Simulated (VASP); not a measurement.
# Al2O3 (R-3) in VASP: a series of runs, part 3 of 3

VASP 6.6.1. Earlier steps stand in the parts before.

### Step 5. Band structure, revPBE

Contents of POSCAR:

```
Al2O3
1.0
    2.3988000139      1.3849478338      4.4627087000
   -2.3988000139      1.3849478338      4.4627087000
    0.0000000000     -2.7698956675      4.4627087000
Al O
4 6
Direct
    0.6931981500      0.6931981500      0.6931981500
    0.3068018500      0.3068018500      0.3068018500
    0.5000000000      0.5000000000      0.5000000000
    0.0000000000      0.0000000000      0.0000000000
    0.1079725200      0.3960377100      0.7203614700
    0.2796385300      0.8920274800      0.6039622900
    0.6039622900      0.2796385300      0.8920274800
    0.3960377100      0.7203614700      0.1079725200
    0.7203614700      0.1079725200      0.3960377100
    0.8920274800      0.6039622900      0.2796385300
```

Contents of INCAR.step1:

```
SYSTEM = Al2O3
  ALGO = Normal
  EDIFF = 1E-6
  ENCUT = 520
  GGA = RE
  ISIF = 2
  ISMEAR = -1
  LASPH = .True.
  LCHARG = .True.
  LREAL = .False.
  LWAVE = .False.
  NBANDS = 35
  NELM = 80
  PREC = Accurate
  SIGMA = 0.05
```

Contents of KPOINTS.step1:

```
k-points
0
Gamma
  7 7 7
  0 0 0
```

Contents of INCAR.step2:

```
SYSTEM = Al2O3
  ALGO = Normal
  EDIFF = 1E-6
  ENCUT = 520
  GGA = RE
  ICHARG = 11
  ISIF = 2
  ISMEAR = 0
  LASPH = .True.
  LCHARG = .False.
  LREAL = .False.
  LWAVE = .False.
  NBANDS = 35
  NELM = 80
  PREC = Accurate
  SIGMA = 0.05
```

Contents of KPOINTS.step2:

```
path GLB1,BZGX,QFP1Z,LP
10
line-mode
reciprocal
 0.0000000000  0.0000000000  0.0000000000  G
 0.5000000000  0.0000000000  0.0000000000  L

 0.5000000000  0.0000000000  0.0000000000  L
 0.5000000000  0.2308730922 -0.2308730922  B1

 0.7691269078  0.5000000000  0.2308730922  B
 0.5000000000  0.5000000000  0.5000000000  Z

 0.5000000000  0.5000000000  0.5000000000  Z
 0.0000000000  0.0000000000  0.0000000000  G

 0.0000000000  0.0000000000  0.0000000000  G
 0.3654365461  0.0000000000 -0.3654365461  X

 0.6345634539  0.3654365461  0.0000000000  Q
 0.5000000000  0.5000000000  0.0000000000  F

 0.5000000000  0.5000000000  0.0000000000  F
 0.6345634539  0.6345634539  0.2308730922  P1

 0.6345634539  0.6345634539  0.2308730922  P1
 0.5000000000  0.5000000000  0.5000000000  Z

 0.5000000000  0.0000000000  0.0000000000  L
 0.7691269078  0.3654365461  0.3654365461  P
```

Potentials or basis: VASP PAW PBE potentials, release 64 (Al, O).

Run with:

```
cat potpaw_PBE.64/Al/POTCAR potpaw_PBE.64/O/POTCAR > POTCAR
cp INCAR.step1 INCAR
cp KPOINTS.step1 KPOINTS
mpirun -np 1 vasp_std > vasp.out
cp INCAR.step2 INCAR
cp KPOINTS.step2 KPOINTS
mpirun -np 1 vasp_std > vasp.out
```

OUTCAR:

```text
SYSTEM = Al2O3
   EDIFF = 1E-6
   ENCUT = 520
   GGA = RE
   ICHARG = 11
   ISIF = 2
   ISMEAR = 0
   LASPH = .True.
   LREAL = .False.
   NELM = 80
   PREC = Accurate

 ion  position               nearest neighbor table
   1  0.693  0.693  0.693-   5 1.83   8 1.83   9 1.83  10 2.00   6 2.00   7 2.00   3 2.59   4 2.79
                             4 2.79   4 2.79   2 2.86   2 2.86   2 2.86   3 3.35   3 3.35   3 3.35
   2  0.307  0.307  0.307-  10 1.83   7 1.83   6 1.83   5 2.00   9 2.00   8 2.00   3 2.59   4 2.79
                             4 2.79   4 2.79   1 2.86   1 2.86   1 2.86   3 3.35   3 3.35   3 3.35
   3  0.500  0.500  0.500-   7 1.92   8 1.92   6 1.92   9 1.92   5 1.92  10 1.92   1 2.59   2 2.59
                             2 3.35   1 3.35   2 3.35   2 3.35   1 3.35   1 3.35
   4  0.000  0.000  0.000-   7 1.91   8 1.91   6 1.91   9 1.91   5 1.91  10 1.91   1 2.79   1 2.79
                             2 2.79   2 2.79   1 2.79   2 2.79
   5  0.108  0.396  0.720-   1 1.83   4 1.91   3 1.92   2 2.00
   6  0.280  0.892  0.604-   2 1.83   4 1.91   3 1.92   1 2.00
   7  0.604  0.280  0.892-   2 1.83   4 1.91   3 1.92   1 2.00
   8  0.396  0.720  0.108-   1 1.83   4 1.91   3 1.92   2 2.00
   9  0.720  0.108  0.396-   1 1.83   4 1.91   3 1.92   2 2.00
  10  0.892  0.604  0.280-   2 1.83   4 1.91   3 1.92   1 2.00

  LATTYP: Found a trigonal (rhomboedric) cell.
 ALAT       =     5.2524366679
 COS(alpha) =     0.5828459811

  Lattice vectors:

 A1 = (   2.3988000139,   1.3849478338,   4.4627087000)
 A2 = (  -2.3988000139,   1.3849478338,   4.4627087000)
 A3 = (   0.0000000000,  -2.7698956675,   4.4627087000)

Analysis of symmetry for initial positions (statically):
=====================================================================
 Subroutine PRICEL returns:
 Original cell was already a primitive cell.

 Routine SETGRP: Setting up the symmetry group for a
 trigonal (rhombohedral) supercell.

 Subroutine GETGRP returns: Found  6 space group operations
 (whereof  6 operations were pure point group operations)
[... 153 lines left out ...]
   IVDW    =     0    specifies the selected vdW correction
   LEPSILON=     F    determine dielectric tensor
   LRPA    =     F    only Hartree local field effects (RPA)
 non-spin polarized calculation
 Gauss-broadening in eV      SIGMA  =   0.05
  energy-cutoff  :      520.00
  volume of cell :       88.96
 maximum number of plane-waves:      2419
 NGX is ok and might be reduce to    40

 number of electron      47.9999997 magnetization

 Free energy of the ion-electron system (eV)
  ---------------------------------------------------
  ext. energy  EPLUGINS =         0.00000000
  ---------------------------------------------------
  free energy    TOTEN  =       -70.87777850 eV

  energy without entropy =      -70.87777850  energy(sigma->0) =      -70.87777850

 E-fermi :   5.7675     XC(G=0): -11.1779

 val. band max:        5.5560163692   @ k =   0.1218   0.0000  -0.1218
 cond. band min:      11.7167906304   @ k =   0.0000   0.0000   0.0000
 fundamental gap:      6.1607742612
 Fermi energy:         5.7674808732

 k-point     1 :       0.0000    0.0000    0.0000
  band No.  band energies     occupation
      1     -13.7233      2.00000
      2     -11.3540      2.00000
      3     -11.0164      2.00000
      4     -11.0164      2.00000
      5     -11.0027      2.00000
      6     -11.0027      2.00000
[... 901 lines left out ...]
     34      18.8447      0.00000
     35      19.3158      0.00000

 [... further k-points ...]

------------------------ aborting loop because EDIFF is reached ----------------------------------------

  FORCE on cell =-STRESS in cart. coord.  units (eV):
  Direction    XX          YY          ZZ          XY          YZ          ZX
  --------------------------------------------------------------------------------------
  -------------------------------------------------------------------------------------
  Total        6.0240208      6.0240208      5.9373514      0.0000000      0.0000000      0.0000000
  in kB      108.4975169    108.4975169    106.9365302      0.0000001      0.0000000      0.0000000
  external PRESSURE =     107.9771880 kB  Pullay stress =       0.0000000 kB

 VOLUME and BASIS-vectors are now :
 -----------------------------------------------------------------------------
  energy-cutoff  :      520.00
  volume of cell :       88.96
      direct lattice vectors                 reciprocal lattice vectors
     2.398800014  1.384947834  4.462708700     0.208437551  0.120341476  0.074693052
    -2.398800014  1.384947834  4.462708700    -0.208437551  0.120341476  0.074693052
     0.000000000 -2.769895668  4.462708700     0.000000000 -0.240682952  0.074693052

 POSITION                                       TOTAL-FORCE (eV/Angst)
 -----------------------------------------------------------------------------------
      0.00000      0.00000      9.28062         0.000000      0.000000      0.065793
      0.00000      0.00000      4.10750         0.000000     -0.000000     -0.065793
      0.00000      0.00000      6.69406         0.000000     -0.000000     -0.000000
      0.00000      0.00000      0.00000         0.000000     -0.000000     -0.000000
     -0.69101     -1.29730      5.46401        -0.001430     -0.161064      0.309928
     -1.46900     -0.05022      7.92411        -0.140201     -0.079293     -0.309928
      0.77799     -1.24708      7.92411         0.138770     -0.081771     -0.309928
     -0.77799      1.24708      5.46401        -0.138770      0.081771      0.309928
      1.46900      0.05022      5.46401         0.140201      0.079293      0.309928
      0.69101      1.29730      7.92411         0.001430      0.161064     -0.309928
 -----------------------------------------------------------------------------------
    total drift:                                0.000000     -0.000000      0.000000

  FREE ENERGIE OF THE ION-ELECTRON SYSTEM (eV)
  ---------------------------------------------------
  free  energy   TOTEN  =       -70.8777784999 eV

  energy  without entropy=      -70.8777784999  energy(sigma->0) =      -70.87777850
```

OUTCAR.step1:

```text
SYSTEM = Al2O3
   EDIFF = 1E-6
   ENCUT = 520
   GGA = RE
   ISIF = 2
[... 1170 lines left out ...]
      0.77799     -1.24708      7.92411         0.113581     -0.043179     -0.299132
     -0.77799      1.24708      5.46401        -0.113581      0.043179      0.299132
      1.46900      0.05022      5.46401         0.094185      0.076774      0.299132
      0.69101      1.29730      7.92411        -0.019396      0.119954     -0.299132
 -----------------------------------------------------------------------------------
    total drift:                               -0.000000      0.000000     -0.000000

  FREE ENERGIE OF THE ION-ELECTRON SYSTEM (eV)
  ---------------------------------------------------
  free  energy   TOTEN  =       -70.8010851695 eV

  energy  without entropy=      -70.8010851694  energy(sigma->0) =      -70.80108517
```

OSZICAR.step1:

```text
N       E                     dE             d eps       ncg     rms          rms(c)
DAV:   1     0.236556723607E+03    0.23656E+03   -0.24918E+04  4232   0.128E+03
DAV:   2    -0.652825422460E+02   -0.30184E+03   -0.29121E+03  5375   0.289E+02
DAV:   3    -0.787225336974E+02   -0.13440E+02   -0.13389E+02  5392   0.616E+01
DAV:   4    -0.788440621227E+02   -0.12153E+00   -0.12145E+00  5232   0.672E+00
DAV:   5    -0.788458475118E+02   -0.17854E-02   -0.17850E-02  5303   0.805E-01    0.178E+01
DAV:   6    -0.707178603709E+02    0.81280E+01   -0.27455E+01  5113   0.281E+01    0.648E+00
DAV:   7    -0.707461087617E+02   -0.28248E-01   -0.89234E-01  5336   0.478E+00    0.347E+00
DAV:   8    -0.707883553051E+02   -0.42247E-01   -0.12499E-01  4994   0.261E+00    0.690E-01
DAV:   9    -0.707992991845E+02   -0.10944E-01   -0.29935E-02  5144   0.997E-01    0.363E-01
DAV:  10    -0.708007681747E+02   -0.14690E-02   -0.16026E-03  4685   0.241E-01    0.163E-01
DAV:  11    -0.708010369133E+02   -0.26874E-03   -0.85572E-04  4844   0.174E-01    0.506E-02
DAV:  12    -0.708010859578E+02   -0.49045E-04   -0.14729E-04  4701   0.677E-02    0.166E-02
DAV:  13    -0.708010848245E+02    0.11333E-05   -0.12561E-05  5392   0.198E-02    0.345E-03
DAV:  14    -0.708010851695E+02   -0.34494E-06   -0.11988E-06  3399   0.640E-03
   1 F= -.70801085E+02 E0= -.70801085E+02  d E =-.428108E-10
```

Wall time 10 min (1 thread of Intel Xeon Platinum 8175M at 2.50GHz (Skylake/Cascade Lake), shared host); peak memory 0.34 GiB.

What came out:

- Band gap on the k mesh: 6.17 eV, indirect (least direct gap 6.18 eV)
- Band gap along the path: 6.16 eV, indirect (least direct gap 6.18 eV)

Levels at the corners of the path, in eV from the valence-band top:
```tsv
point	band 21	band 22	band 23	band 24	band 25	band 26	band 27	band 28
Γ	-0.78	-0.05	-0.02	-0.02	6.16	9.10	11.04	11.80
L	-0.99	-0.88	-0.23	-0.22	9.27	9.40	9.59	9.83
L	-0.99	-0.88	-0.23	-0.22	9.27	9.40	9.59	9.83
B1	-0.86	-0.77	-0.51	-0.30	9.32	9.66	9.96	10.33
B	-0.86	-0.77	-0.51	-0.30	9.32	9.66	9.96	10.33
Z	-0.81	-0.81	-0.07	-0.07	8.37	8.50	10.69	11.74
Z	-0.81	-0.81	-0.07	-0.07	8.37	8.50	10.69	11.74
Γ	-0.78	-0.05	-0.02	-0.02	6.16	9.10	11.04	11.80
Γ	-0.78	-0.05	-0.02	-0.02	6.16	9.10	11.04	11.80
X	-0.85	-0.71	-0.44	-0.31	9.09	9.62	9.85	10.28
Q	-0.85	-0.71	-0.44	-0.31	9.09	9.62	9.85	10.28
F	-0.88	-0.75	-0.43	-0.40	9.48	9.50	10.06	10.47
F	-0.88	-0.75	-0.43	-0.40	9.48	9.50	10.06	10.47
P1	-0.91	-0.74	-0.60	-0.32	9.64	9.67	10.02	10.36
P1	-0.91	-0.74	-0.60	-0.32	9.64	9.67	10.02	10.36
Z	-0.81	-0.81	-0.07	-0.07	8.37	8.50	10.69	11.74
L	-0.99	-0.88	-0.23	-0.22	9.27	9.40	9.59	9.83
P	-0.91	-0.74	-0.60	-0.32	9.64	9.67	10.02	10.36
```

Caveat: the log is that of the step along the path at fixed density, whose energy, stress, charges and moments have no meaning; the PAW data sets were made with another functional, which shifts forces and pressure a little.

### Step 6. Band structure, BLYP

Contents of INCAR:

```
  PREC = Accurate
  ENCUT = 520
  EDIFF = 1E-6
  ISMEAR = -1
  SIGMA = 0.05
  LREAL = F
  LASPH = T
  NELM = 100
  ALGO = Normal
  ISIF = 2
  LWAVE = F
  LCHARG = F
  GGA = B5
  ALDAX = 1.0
  AGGAX = 1.0
  AGGAC = 1.0
  ALDAC = 0.0
```

Contents of KPOINTS:

```
Automatic mesh
0
Gamma
  7 7 7
```

POSCAR is that of step 5.

Contents of KPOINTS_OPT:

```
path GLB1,BZGX,QFP1Z,LP
15
line-mode
reciprocal
 0.0000000000  0.0000000000  0.0000000000  G
 0.5000000000  0.0000000000  0.0000000000  L

 0.5000000000  0.0000000000  0.0000000000  L
 0.5000000000  0.2308730922 -0.2308730922  B1

 0.7691269078  0.5000000000  0.2308730922  B
 0.5000000000  0.5000000000  0.5000000000  Z

 0.5000000000  0.5000000000  0.5000000000  Z
 0.0000000000  0.0000000000  0.0000000000  G

 0.0000000000  0.0000000000  0.0000000000  G
 0.3654365461  0.0000000000 -0.3654365461  X

 0.6345634539  0.3654365461  0.0000000000  Q
 0.5000000000  0.5000000000  0.0000000000  F

 0.5000000000  0.5000000000  0.0000000000  F
 0.6345634539  0.6345634539  0.2308730922  P1

 0.6345634539  0.6345634539  0.2308730922  P1
 0.5000000000  0.5000000000  0.5000000000  Z

 0.5000000000  0.0000000000  0.0000000000  L
 0.7691269078  0.3654365461  0.3654365461  P
```

Potentials or basis: VASP PAW PBE potentials, release 64 (Al, O).

Run with:

```
cat potpaw_PBE.64/Al/POTCAR potpaw_PBE.64/O/POTCAR > POTCAR
mpirun -np 1 vasp_std > vasp.out
```

Wall time 12 min (1 thread of Intel Xeon Platinum 8175M at 2.50GHz (Skylake/Cascade Lake), shared host); peak memory 0.35 GiB.

Results (log left out):

```
Free energy             : -70.4740 eV
Pressure                : 12.2 GPa
Largest force           : 0.236 eV/Å
Band gap on the k mesh  : 6.31 eV, indirect (least direct gap 6.32 eV)
Band gap along the path : 6.30 eV, indirect (least direct gap 6.32 eV)
```

Forces in eV/Å, atoms in the order of the input:
```
Al   0.000  0.000  0.200
Al   0.000  0.000 -0.200
Al   0.000  0.000  0.000
Al   0.000  0.000  0.000
O   -0.019 -0.096  0.215
O   -0.092 -0.032 -0.215
O    0.074 -0.064 -0.215
O   -0.074  0.064  0.215
O    0.092  0.032  0.215
O    0.019  0.096 -0.215
```

Stress tensor (GPa, compression positive):
```
12.63  0.00  0.00
 0.00 12.63  0.00
 0.00  0.00 11.49
```

Levels at the corners of the path, in eV from the valence-band top:
```tsv
point	band 20	band 21	band 22	band 23	band 24	band 25	band 26	band 27	band 28	band 29
Γ	-0.76	-0.76	-0.05	-0.02	-0.02	6.30	9.26	10.97	11.95	11.95
L	-0.98	-0.98	-0.87	-0.22	-0.22	9.33	9.47	9.67	9.86	11.82
L	-0.98	-0.98	-0.87	-0.22	-0.22	9.33	9.47	9.67	9.86	11.83
B1	-1.03	-0.85	-0.77	-0.50	-0.29	9.41	9.71	10.04	10.41	10.65
B	-1.03	-0.85	-0.77	-0.50	-0.29	9.41	9.71	10.04	10.41	10.65
Z	-1.37	-0.80	-0.80	-0.07	-0.07	8.46	8.62	10.65	11.75	12.46
Z	-1.37	-0.80	-0.80	-0.07	-0.07	8.46	8.62	10.65	11.75	12.45
Γ	-0.76	-0.76	-0.05	-0.02	-0.02	6.30	9.26	10.97	11.95	11.95
Γ	-0.76	-0.76	-0.05	-0.02	-0.02	6.30	9.26	10.97	11.95	11.95
X	-0.99	-0.85	-0.71	-0.43	-0.31	9.18	9.69	9.92	10.45	10.59
Q	-0.99	-0.85	-0.71	-0.43	-0.31	9.18	9.69	9.92	10.45	10.59
F	-1.14	-0.87	-0.74	-0.44	-0.39	9.54	9.57	10.17	10.63	10.87
F	-1.14	-0.87	-0.74	-0.44	-0.39	9.54	9.57	10.17	10.63	10.87
P1	-1.25	-0.90	-0.73	-0.59	-0.32	9.69	9.73	10.09	10.45	10.58
P1	-1.25	-0.90	-0.73	-0.59	-0.32	9.69	9.73	10.09	10.45	10.58
Z	-1.37	-0.80	-0.80	-0.07	-0.07	8.46	8.62	10.65	11.75	12.46
L	-0.98	-0.98	-0.87	-0.22	-0.22	9.33	9.47	9.67	9.86	11.81
P	-1.25	-0.90	-0.73	-0.59	-0.32	9.69	9.73	10.09	10.45	10.58
```

Caveat: the PAW data sets were made with another functional, which shifts forces and pressure a little. BLYP gaps usually lie below the measured ones, often by a third to a half.

### Step 7. Summary

```csv
task,level,k mesh,cutoff (eV),smearing,gap on the mesh (eV),pressure (GPa),largest force (eV/Å)
core levels,PBEsol,5 × 5 × 5,520,gaussian 0.02 eV,5.97,2.9,0.16
band structure,r2SCAN,7 × 7 × 7,520,fermi-dirac 0.05 eV,6.96,0.4,0.02
band structure,PBE,5 × 5 × 5,900,fermi-dirac 0.05 eV,6.07,-,-
band structure,revPBE,7 × 7 × 7,520,fermi-dirac 0.05 eV,6.17,-,-
band structure,BLYP,7 × 7 × 7,520,fermi-dirac 0.05 eV,6.31,12.2,0.24
```

Alike in all rows: potentials or basis VASP PAW PBE potentials, release 64 (Al, O); no spin polarisation; cell as given.

On the cell as given the gap runs from 5.97 eV (PBEsol) to 6.95 eV (r2SCAN); the meshes differ, which moves gaps too. The pressure there spans 0.4 GPa (r2SCAN) to 12.2 GPa (BLYP); a positive pressure means that this level wants a larger cell, a negative one a smaller.

Caveats: the PAW data sets were made with another functional, which shifts forces and pressure a little (some runs); an odd mesh through Γ misses points on the zone boundary, where band edges often lie (some runs).

Absolute energies hang on the potentials; compare differences alone.
